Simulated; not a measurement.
Runs of the program on Ca. Symmetry: Im-3m, No. 229, cubic system. Conventional cell: a = 4.480 Å, b = 4.480 Å, c = 4.480 Å, α = 90.00°, β = 90.00°, γ = 90.00°. Ca (site symmetry m-3m) has 8 Ca at 3.88 Å as nearest neighbours. This isn't the form of Ca at room conditions, which is fcc.

| level | cutoff (eV) | gap on the mesh (eV) | pressure (GPa) | relaxed volume (Å³/atom) |
| --- | --- | --- | --- | --- |
| BLYP | 420 | none | 0.0 | 42.12 |
| revPBE | 420 | none | 0.0 | 44.00 |
| LDA | 420 | none | 0.0 | 37.53 |
| PBEsol | 420 | none | 0.0 | 40.40 |
| r2SCAN | 500 | none | 0.0 | (a) |
| RPBE | 420 | none | 0.0 | (b) |

Alike in all rows: task relaxation of cell and atoms; potentials or basis built-in PAW; no spin polarisation; cell relaxed; k mesh 8 × 8 × 8; smearing fermi-dirac 0.05 eV.

Estimate the missing entries.

(a) 43.31; (b) 44.53.

Caveats: the plane-wave basis is chosen anew once the cell has moved, so the energies of steps on either side of that aren't comparable; the PAW data sets come from PBE, with cores solved anew for the run's functional, which leaves a small shift of forces and pressure; the volume moved by over 15 % (some runs).

A gap of «none» marks a metal or a gap under the smearing width.

Runs at the PBE level aren't shown here.

Wall time of the runs: RPBE cell relaxation, 1.6 s; revPBE cell relaxation, 1.6 s; BLYP cell relaxation, 1.8 s; PBEsol cell relaxation, 1.9 s; LDA cell relaxation, 2.1 s; r2SCAN cell relaxation, 3.9 s. They ran on 2 threads of Arm Neoverse V2. The times give a sense of scale, and aren't a controlled comparison. The hosts were shared with other jobs. The program was a development build.
